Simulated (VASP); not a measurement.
The system is TiSeS.

```xyz
3
Lattice="3.4883 0.0000 0.0000 -1.7441 3.0209 0.0000 0.0000 0.0000 6.1819" Properties=species:S:1:pos:R:3 pbc="T T T"
Se    1.7441    1.0070    1.5035
Ti    0.0000    2.0140    6.0952
S     0.0000    0.0000    4.7651
```

The cell comes from a database or a generator and needn't be the stable form of this composition.

* Program: VASP 6.6.1
* Task: single point
* Functional: PBEsol
* Potentials or basis: VASP PAW PBE potentials, release 64 (Se, Ti_sv, S)
* Cutoff: 520 eV
* k mesh: 9 × 9 × 5
* Occupations: fermi-dirac, width 0.05 eV
* Spin: no spin polarisation

On this cell: pressure -2.7 GPa; largest force 0.160 eV/Å; band gap on the k mesh none (metal or under the smearing width).

The same run follows on a disturbed copy (atoms moved at random, drawn with an rms of 0.05 Å):

```xyz
3
Lattice="3.4883 0.0000 0.0000 -1.7441 3.0209 0.0000 0.0000 0.0000 6.1819" Properties=species:S:1:pos:R:3 pbc="T T T"
Se    1.7661    0.9718    1.5081
Ti   -0.0115    1.9844    6.1415
S     0.0058    0.0735    4.7668
```

Q: What changes?

A: The energy (extrapolated to zero smearing) moves by +14.4 meV/atom; pressure -2.4 GPa; largest force 0.652 eV/Å; band gap on the k mesh none (metal or under the smearing width).

Forces on the atoms (eV/Å):
```
Se  -0.082  0.239  0.333
Ti   0.068  0.213 -0.612
S    0.015 -0.452  0.279
```

Stress tensor (GPa, compression positive):
```
-3.92  0.12 -0.36
 0.12 -2.71  2.40
-0.36  2.40 -0.64
```

Caveats: the PAW data sets were made with another functional, which shifts forces and pressure a little; this functional lacks dispersion, which binds the layers, so the pressure and a relaxed spacing across them are unreliable (some runs).

Of two timed runs behind this (PBEsol single point; inputs of 3 atoms), the shorter needed 45 s of wall time and the longer 2.5 min, on one MPI rank of Intel Xeon Platinum 8488C (Sapphire Rapids). Launch command: `mpirun -np 1 vasp_std > vasp.out`. The hosts were shared with other jobs.
